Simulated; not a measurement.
Take a crystal in which Zn has been replaced by V on all its sites, with the cell rescaled by a rough guess (in some cases also distorted within its space group) and nothing relaxed:

```
CELL_PARAMETERS angstrom
0.00000 2.96601 2.96601
2.96601 0.00000 2.96601
2.96601 2.96601 0.00000
ATOMIC_POSITIONS crystal
V 0.00000 0.00000 0.00000
Se 0.75000 0.75000 0.75000
```

These are results of an electronic-structure code, DFT PBE, scalar-relativistic, plane waves, PAW, not measurements.

Plane waves to 420 eV, a k mesh through Γ of 12×12×12 on the computed 2-atom cell and Gaussian smearing (0.10 eV); collinear spin from starting moments 2.73 -0.12 μB.

Q: Will this cell want to expand or contract, and how hard?

A: The pressure is -4.3 GPa (positive in compression), so the cell would contract.

Q: Is it a metal on this mesh?

A: Yes, a band crosses the Fermi level.

Q: What is its energy against the elements in their standard states?

A: -0.255 eV/atom at this unrelaxed geometry, with the elements in the same functional.

Q: What moments result?

A: V1 2.48, Se2 -0.11 μB.

The cell holds one magnetic atom, so it can only be ferromagnetic; an antiferromagnetic order may lie lower.

Time and hardware: 3 timed runs behind this took 4.7 to 15 s of wall time each, on one thread (processor not recorded). Of these: PBE single point, 15 s. Launch command of the longest: `dft run input.yaml --threads 1 --pin off --max-ram 1331MiB --backend cpu --events-out ev --progress --plain --runs-dir out`. The program was a development build.
